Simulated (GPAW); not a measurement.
The system is Co.

```
Co
1.0
     2.47200    0.00000    0.00000
    -1.23600    2.14081    0.00000
     0.00000    0.00000    4.02114
Co
2
Direct
  0.66667 0.33333 0.75000
  0.33333 0.66667 0.25000
```

| Property | Result |
| --- | --- |
| Program | GPAW 26.7.0 |
| Task | relaxation of cell and atoms |
| Functional | PBEsol |
| Dispersion | D4 |
| Potentials or basis | PAW data sets generated in the run's folder for this functional |
| Cutoff | 600 eV |
| Basis | pw |
| k mesh | 9 × 9 × 5 |
| Occupations | fermi-dirac, width 0.05 eV |
| Spin | collinear spin, ferromagnetic start |
| Starting moments | [2.0, 2.0] μB |

At the start: pressure -9.8 GPa; volume 10.64 Å³/atom.

Q: How do energy, volume and symmetry change on relaxing?

A: Over 6 steps the energy falls by 9.2 meV/atom and the volume is 10.23 Å³/atom (-3.9 %); space group P6_3/mmc (No. 194, to 0.05 Å); moment 3.03 μB per cell.

Step by step:
| step | energy change (eV) | largest force (eV/Å) | pressure (GPa) | volume (Å³) |
| --- | --- | --- | --- | --- |
| 1 | 0.0000 | 0.0001 | -9.83 | 21.28 |
| 2 | -0.0124 | 0.0000 | -6.60 | 20.98 |
| 3 | -0.0180 | 0.0000 | 0.42 | 20.41 |
| 4 | -0.0184 | 0.0000 | 0.01 | 20.44 |
| 5 | -0.0184 | 0.0000 | -0.07 | 20.45 |
| 6 | -0.0185 | 0.0000 | -0.09 | 20.45 |

Final structure:
```
CELL_PARAMETERS angstrom
2.44265 0.00000 0.00000
-1.22133 2.11540 0.00000
0.00000 0.00000 3.95789
ATOMIC_POSITIONS crystal
Co 0.66667 0.33333 0.75000
Co 0.33333 0.66667 0.25000
```

Caveat: each step starts from the last one's moments, so a moment once lost doesn't come back; the real-space grid changes only in steps as the cell moves; pairwise dispersion overbinds metals, which lowers pressure and volume.

Run time: the PBEsol+D4 cell relaxation behind this (2 atoms in its input) took 2 min on one thread of Arm Neoverse V2. The host was shared with other jobs, which can slow a run.
